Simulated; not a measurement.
**TiAl2: how the energy converges with the cutoff**

TiAl2, P1, a = 6.291 Å, b = 6.326 Å, c = 4.124 Å, α, β, γ = 89.0°, 90.0°, 142.8°. The program: PBE, PAW, cutoff varied, Γ-centred 8×8×8 mesh on 6 atoms, Gaussian smearing 0.10 eV; no spin polarisation. Single points at one geometry with displaced atoms, the cutoff alone changed; ΔE is the energy at zero smearing over the run at 600 eV. The runs up to 350 eV lie under the cutoff recommended for these PAW datasets.

```tsv
cutoff (eV)	ΔE (meV/atom)
200	2027.62
250	410.86
300	61.40
350	8.30
420	?
```

Problem. Assume ΔE falls exponentially with the cutoff, fit y = ln ΔE against x, the cutoff in eV, to the other rows, and predict the missing value.

Solution. y = 7.615, 6.018, 4.117, 2.116. Means x = 275.0, y = 4.9665; Σ(Δx)² = 12500, ΣΔxΔy = -460.0; the slope is their ratio. y = 15.09 − 0.03680 x, a factor of ten per 63 eV. At 420 eV this gives ΔE = 0.69 meV/atom. The run gave 0.72, a ratio of 0.96. Between neighbouring rows the decay runs from a factor of ten per 58 eV to one per 72 eV, so one exponential is only a rough guide.

Cost: 6 runs of about 8.4 core-minutes in all, on Intel Xeon Processor @ 2.50GHz (Skylake/Cascade Lake) (shared hosts).